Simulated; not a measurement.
The system is SiOs.

```
Os Si
1.0
     2.93779    0.00000    0.00000
     0.00000    2.93779    0.00000
     0.00000    0.00000    2.93779
Os Si
1 1
Direct
  0.00000 0.00000 0.00000
  0.50000 0.50000 0.50000
```

The cell comes from a database or a generator and needn't be the stable form of this composition.

Base run:

```yaml
Program: an electronic-structure code
Functional: LDA
Potentials_or_basis: all-electron LAPW, scalar-relativistic
Cutoff: 253 eV (chosen from the basis error)
Basis_error_allowed: 0.001 eV/atom
k_mesh: 9 × 9 × 9
Occupations: fermi-dirac, width 0.05 eV
Spin: no spin polarisation
```

Its results: band gap on the k mesh none (metal or under the smearing width); pressure -5.7 GPa.

Question: The run is repeated on the same cell with these changes: functional from LDA to RPBE; occupations from fermi-dirac, width 0.05 eV to gaussian, width 0.02 eV. What comes out?

Answer: Band gap on the k mesh none (metal or under the smearing width); pressure 9.8 GPa.

Wall times with 2 atoms in the input: LDA single point, 8.7 s; RPBE single point, 8.9 s. They ran on one thread of Arm Neoverse V1. The times give a sense of scale, and aren't a controlled comparison. The hosts were shared with other jobs. The program was a development build.
